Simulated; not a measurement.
# BW (Cmcm): elastic constants with PBEsol

Aim: the elastic constants of BW with PBEsol.

All numbers are computed with an electronic-structure code; they aren't measurements. Logs are shortened: lines on timing, memory, paths and dates and some standing lists are left out, and cuts for length are marked.

### Step 1. The structure

Symmetry: Cmcm, No. 63, orthorhombic system. Conventional cell: a = 3.162 Å, b = 8.482 Å, c = 3.095 Å, α = 90.00°, β = 90.00°, γ = 90.00°. W (site symmetry m2m) has 7 B at 2.32 to 2.50 Å as nearest neighbours. B (site symmetry m2m) is surrounded by 2 B at 1.86 Å.

The cell comes from a database or a generator and needn't be the stable form of this composition.

### Step 2. Elastic constants, PBEsol

The input, input.yaml:

```yaml
crystal:
  lattice:
    - [1.58090606, -4.24111568, 0.0]
    - [1.58090606, 4.24111568, 0.0]
    - [0.0, 0.0, 3.0951265]
  atoms:
    - { symbol: W, position: [0.14461477, 0.85538523, 0.25] }
    - { symbol: W, position: [0.85538523, 0.14461477, 0.75] }
    - { symbol: B, position: [0.43897816, 0.56102184, 0.25] }
    - { symbol: B, position: [0.56102184, 0.43897816, 0.75] }
hamiltonian:
  xc: pbesol
  pseudopotentials: { kind: paw }
kpoints:
  mp_grid: { grid: [7, 7, 7] }
scf:
  occupations: { method: fermi_dirac, width: 0.05 }
output:
  forces: true
  stress: true
elastic:
  mode: clamped_ion
  stencil: two_point
```

Potentials or basis: built-in PAW.

Command:

```sh
dft run input.yaml --threads 2 --pin off --max-ram 5632MiB --backend cpu --events-out ev --progress --plain --runs-dir out
```

The program printed:

```text
Warning: RAYON_NUM_THREADS=2 ignored (pool sized by the plan → 2); use --threads N
Engine: dft, x86_64-unknown-linux-gnu
Pseudopotentials: kind: paw
Pseudopotential: W, paw, valence charge 14, recommended cutoff 420 eV (normal), W.paw
Pseudopotential: B, paw, valence charge 3, recommended cutoff 420 eV (normal), B.paw
Functional definition: PBEsol
  exchange = pbesol_x
  correlation = pbesol_c
Crystal: 4 atoms, lattice volume = 41.504 Å³
Basis set: ecut = 420 eV, 813 PW (Γ), exchange–correlation on 64×64×48 points (8 copies of the dense FFT grid, shifted against one another)
Bands: 21, of which v1, the nominal top of the filled ones, is band 17 counted from 1 (16 counted from 0)
Symmetry: 8 space group operations
Space group: Cmcm (ITA 63), of the structure as read, at distance tolerance 3.5e-5 Å
k-points: 64 of 343
Non-local potential: W, projectors of the file, l = 0: 3, l = 1: 2, l = 2: 2, l = 3: 1
Non-local potential: B, projectors of the file, l = 0: 2, l = 1: 2, l = 2: 1
PAW form: soft (Blöchl's): semilocal exchange-correlation on the pseudo side does not see the compensation charge
PAW frozen core: W, regenerated for the run's functional, and the local potential with it (the file was generated under x = pbe(κ = 0.804, μ = 0.2195149727645171), c = pbe(β = 0.06672455060314922))
PAW frozen core: B, regenerated for the run's functional, and the local potential with it (the file was generated under x = pbe(κ = 0.804, μ = 0.2195149727645171), c = pbe(β = 0.06672455060314922))
PAW one-centre angular grid: W, 590 points (default); XC on 64 Gauss nodes
PAW one-centre angular grid: B, 110 points (default); XC on 64 Gauss nodes
Initial density: superposition of atomic densities (neutral atoms: chi_scale 0, normalization atom), corrected by the library's trained network
Initial wavefunctions: pseudopotential atomic-orbital guess
Functional: x = pbesol(κ = 0.804, μ = 0.12345679012345678), c = pbesol(β = 0.046)
SCF iter   1: F=—  HF=-20820.136558 eV  |F-HF|=—  |Δ(HF+E_count)|=         —  Δρ=7.14e-3  dr2=3.27e-2  ethr=1.77e-3  ⟨swp⟩=5.7  Hψ=6380  notcnv=0
preconditioner: auto → Kerker (q_TF=auto, 2.639 Å⁻¹)  [metal: Δε(μ)=0.041 eV  Ē_g=7.483 eV  σ=0.050 eV  W_gap=0.20  n_scr=12 (ndim 8)  ℏωp=24.5 eV  f_vac=0.000  D(μ)=1.36/eV (n_scr^D=8)]
SCF iter   2: F=—  HF=-20820.129684 eV  |F-HF|=—  |Δ(HF+E_count)|=   6.87e-3  Δρ=3.36e-3  dr2=6.52e-3  ethr=9.62e-5  ⟨swp⟩=1.1  Hψ=1863  notcnv=0
SCF iter   3: F=—  HF=-20820.127991 eV  |F-HF|=—  |Δ(HF+E_count)|=   1.69e-3  Δρ=5.31e-4  dr2=1.03e-4  ethr=1.92e-5  ⟨swp⟩=2.0  Hψ=1906  notcnv=0
SCF iter   4: F=—  HF=-20820.127971 eV  |F-HF|=—  |Δ(HF+E_count)|=   2.02e-5  Δρ=6.88e-5  dr2=1.47e-6  ethr=3.04e-7  ⟨swp⟩=2.2  Hψ=2016  notcnv=0
SCF iter   5: F=—  HF=-20820.127969 eV  |F-HF|=—  |Δ(HF+E_count)|=   1.28e-6  Δρ=1.19e-5  dr2=9.83e-8  ethr=4.32e-9  ⟨swp⟩=2.0  Hψ=1989  notcnv=0
SCF iter   6: F=—  HF=-20820.127969 eV  |F-HF|=—  |Δ(HF+E_count)|=   2.15e-8  Δρ=1.78e-6  dr2=9.02e-10  ethr=2.89e-10  ⟨swp⟩=2.0  Hψ=1921  notcnv=0
SCF iter   7: F=—  HF=-20820.127969 eV  |F-HF|=—  |Δ(HF+E_count)|=    0.00e0  Δρ=2.46e-7  dr2=1.34e-11  ethr=2.65e-12  ⟨swp⟩=2.1  Hψ=2094  notcnv=0
[... 156 lines left out ...]
  k-point 0: bands = ["-52.9218", "-52.8158", "-17.6200", "-17.2369", "-17.2268", "-17.0095", "-16.8245", "-16.8119", "7.4304", "12.6199", "16.0828", "16.5653", "16.9205", "17.0722", "18.7817", "20.3114", "20.8937", "21.6060", "22.7787", "22.7807", "23.8568"]
  k-point 1: bands = ["-52.9142", "-52.8187", "-17.5785", "-17.2703", "-17.2195", "-17.0144", "-16.9031", "-16.8425", "7.7771", "12.9416", "15.3245", "16.6939", "16.8336", "17.3467", "18.4013", "19.4117", "20.8908", "21.9940", "22.6964", "22.9135", "23.7573"]
  k-point 2: bands = ["-52.8942", "-52.8281", "-17.4692", "-17.3560", "-17.1741", "-17.0810", "-17.0317", "-16.9342", "8.7362", "13.3653", "14.1432", "16.3245", "17.2849", "17.5442", "17.7036", "17.8887", "21.5295", "22.8893", "23.0713", "23.3603", "24.0395"]
  k-point 63: bands = ["-52.8623", "-52.8513", "-17.6463", "-17.6135", "-17.1329", "-17.0524", "-16.8919", "-16.8581", "10.4439", "11.6353", "14.9834", "16.2577", "17.4760", "17.7743", "17.7964", "18.6771", "20.0767", "21.3159", "21.4326", "22.3174", "23.6230"]
--- Elastic constants: 6 strain directions × 2 members + reference (group order 8) ---
  dense FFT box of the reference and of every strained cell: 32×32×24
  strains applied: 11, 22, 33, 23, 13, 12; error gains: componentwise 1.00 (the most a stress slope's error grows in a printed constant), spectral 1.00 (1 for all six strains in a standard setting)
  C = ∂σ_k/∂η_j (tension-positive GPa; Voigt order 11 22 33 23 13 12):
       574.375    234.082    221.639      0.000      0.000      0.000
       233.435    562.902    250.631      0.000      0.000      0.000
       220.436    250.057    558.699      0.000      0.000      0.000
         0.000      0.000      0.000    229.360      0.000      0.000
         0.000      0.000      0.000      0.000    252.425      0.000
         0.000      0.000      0.000      0.000      0.000    238.455
  reference stress σ⁰ (GPa):      3.293      3.895      4.434     -0.000     -0.000     -0.000
  C* (energy form; C + prestress term) asymmetry max|C*_kj − C*_jk| = 6.193e-2 GPa — a small one proves nothing (zero by symmetry where the batch's group is 432, −43m or m−3m); a large one is finite-difference/SCF noise where every solve meets its electron count
  moduli (Voigt/Reuss/Hill, GPa): K = 345.14/345.07/345.10   G = 210.10/202.63/206.37   E = 516.21   ν = 0.251
  mechanically stable: yes (min eigenvalue of sym C = 229.36 GPa)
  strain η (Voigt 11):  stress-route row diagonal C_11 = 574.37 GPa, energy-path curvature d²(F+E_count+ΔE)/dδ²/Ω₀ = 574.04 GPa
         δ    σ_11 (GPa)             F (eV)   n_scf  n_hpsi   n_pw
    -2.000e-3       2.1354      -20820.1293831       8   27475    821
     2.000e-3       4.4329      -20820.1259716       6   19811    828
  strain η (Voigt 22):  stress-route row diagonal C_22 = 562.90 GPa, energy-path curvature d²(F+E_count+ΔE)/dδ²/Ω₀ = 562.92 GPa
         δ    σ_22 (GPa)             F (eV)   n_scf  n_hpsi   n_pw
    -2.000e-3       2.7603      -20820.1296855       8   24133    824
     2.000e-3       5.0119      -20820.1256672       6   20361    826
  strain η (Voigt 33):  stress-route row diagonal C_33 = 558.70 GPa, energy-path curvature d²(F+E_count+ΔE)/dδ²/Ω₀ = 558.46 GPa
         δ    σ_33 (GPa)             F (eV)   n_scf  n_hpsi   n_pw
    -2.000e-3       3.3039      -20820.1299788       7   23659    820
     2.000e-3       5.5387      -20820.1253841       6   19754    824
  strain η (Voigt 23):  stress-route row diagonal C_44 = 229.36 GPa, energy-path curvature d²(F+E_count+ΔE)/dδ²/Ω₀ = 227.30 GPa
         δ    σ_23 (GPa)             F (eV)   n_scf  n_hpsi   n_pw
    -2.000e-3      -0.4587      -20820.1278447       7   35309    822
     2.000e-3       0.4587      -20820.1278447       6   30156    822
  strain η (Voigt 13):  stress-route row diagonal C_55 = 252.42 GPa, energy-path curvature d²(F+E_count+ΔE)/dδ²/Ω₀ = 250.45 GPa
         δ    σ_13 (GPa)             F (eV)   n_scf  n_hpsi   n_pw
    -2.000e-3      -0.5048      -20820.1278421       7   35176    822
     2.000e-3       0.5048      -20820.1278421       5   30433    822
  strain η (Voigt 12):  stress-route row diagonal C_66 = 238.46 GPa, energy-path curvature d²(F+E_count+ΔE)/dδ²/Ω₀ = 236.62 GPa
         δ    σ_12 (GPa)             F (eV)   n_scf  n_hpsi   n_pw
    -2.000e-3      -0.4769      -20820.1278446       7   35268    824
     2.000e-3       0.4769      -20820.1278446       5   29297    824
```

elastic.tsv:

```text
[... 16 lines left out ...]
6	0.0000000000e0	0.0000000000e0	0.0000000000e0	0.0000000000e0	0.0000000000e0	2.3845511800e2	0.0000000000e0	0.0000000000e0	0.0000000000e0	0.0000000000e0	0.0000000000e0	2.3845511800e2	0.0000000000e0	0.0000000000e0	0.0000000000e0	0.0000000000e0	0.0000000000e0	5.6421993834e-2
```

It took 10 s on 2 threads of AMD EPYC 9R45 (Zen 5), shared host; peak memory 0.46 GiB.

What came out:

```yaml
Free_energy: -20820.1280 eV
Pressure: -3.9 GPa
Largest_force: 0.126 eV/Å
Band_gap_on_the_k_mesh: none (metal or under the smearing width)
Voigt_bulk_modulus: 345 GPa
```

Forces on the atoms (eV/Å):
```
W    0.000 -0.126  0.000
W    0.000  0.126  0.000
B    0.000  0.015  0.000
B    0.000 -0.015  0.000
```

Elastic tensor in Voigt notation (GPa, ions clamped, in the Cartesian axes of the cell as first typed):
```
574 234 222   0   0   0
233 563 251   0   0   0
220 250 559   0   0   0
  0   0   0 229   0   0
  0   0   0   0 252   0
  0   0   0   0   0 238
```

Caveat: the cell is more than 3 GPa from zero pressure, which shifts response properties; elastic constants of metals need much finer meshes, so these are rough; the PAW data sets come from PBE, with cores solved anew for the run's functional, which leaves a small shift of forces and pressure.
